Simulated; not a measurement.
Crystal: NbW.

```xyz
2
Lattice="1.6174 -2.2736 0.0000 1.6174 2.2736 0.0000 0.0000 0.0000 4.5985" Properties=species:S:1:pos:R:3 pbc="T T T"
W     1.6174    0.0000    2.2992
Nb    0.0000    0.0000    0.0000
```

The cell comes from a database or a generator and needn't be the stable form of this composition.

Base run:

| Item | Value |
| --- | --- |
| Program | unnamed code |
| Functional | r2SCAN |
| Potentials or basis | all-electron LAPW, scalar-relativistic |
| Cutoff | 273 eV (chosen from the basis error) |
| Basis error allowed | 0.001 eV/atom |
| k mesh | 10 × 10 × 6 |
| Occupations | fermi-dirac, width 0.05 eV |
| Spin | no spin polarisation |

Its results: pressure -2.1 GPa.

The run is repeated on the same cell with these changes: functional from r2SCAN to PBEsol. What comes out?

Pressure -6.7 GPa.

Time and hardware: of two timed runs behind this, the shorter took 21 s of wall time and the longer 2 min, on one thread of AMD EPYC 9R45 (Zen 5) or Intel Xeon at 2.5 GHz (Skylake/Cascade Lake). Shared hosts; development build.
